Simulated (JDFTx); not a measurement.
The system is TiAs.

```
As Ti
1.0
     3.68019    0.00000    0.00000
    -1.84009    3.18714    0.00000
     0.00000    0.00000    6.02367
As Ti
2 2
Direct
  0.33333 0.66667 0.25000
  0.66667 0.33333 0.75000
  0.00000 0.00000 0.00000
  0.00000 0.00000 0.50000
```

The cell is a database's computed one.

- Program: JDFTx 1.7.0 (patched build)
- Task: single point
- Functional: PBEsol
- Potentials or basis: PseudoDojo-SR-PBEsol-0.4.1-standard with smoothed tails
- Cutoff: 1143 eV
- Density cutoff: 9143 eV
- k mesh: 8 × 8 × 5
- Occupations: fermi-dirac, width 0.05 eV
- Spin: no spin polarisation

On this cell: pressure -3.5 GPa; largest force under 0.003 eV/Å; band gap on the k mesh none (metal or under the smearing width).

The same run follows on a disturbed copy (atoms moved at random, drawn with an rms of 0.05 Å):

```
CELL_PARAMETERS angstrom
3.68019 0.00000 0.00000
-1.84009 3.18714 0.00000
0.00000 0.00000 6.02367
ATOMIC_POSITIONS crystal
As 0.34565 0.66954 0.24646
As 0.68048 0.34792 0.75320
Ti 0.99126 0.99308 0.99752
Ti 0.00378 0.00674 0.48263
```

Task: What changes?

Result: The energy (extrapolated to zero smearing) moves by +19.9 meV/atom; pressure -2.9 GPa; largest force 0.953 eV/Å; band gap on the k mesh none (metal or under the smearing width).

Forces on the atoms (eV/Å):
```
As  -0.426 -0.051 -0.178
As  -0.185 -0.390 -0.630
Ti   0.405  0.463 -0.122
Ti   0.206 -0.022  0.930
```

Stress tensor (GPa, compression positive):
```
-3.93  0.47  0.05
 0.47 -2.88  0.15
 0.05  0.15 -1.92
```

Time and hardware: of two timed runs behind this (PBEsol single point; inputs of 4 atoms), the shorter needed 7.6 min of wall time and the longer 19 min, on one thread of Arm Neoverse V1 or Intel Xeon 6975P-C (Granite Rapids). Launch command: `jdftx -c 1 -i TiAs.in -o TiAs.out`. The hosts were shared with other jobs.
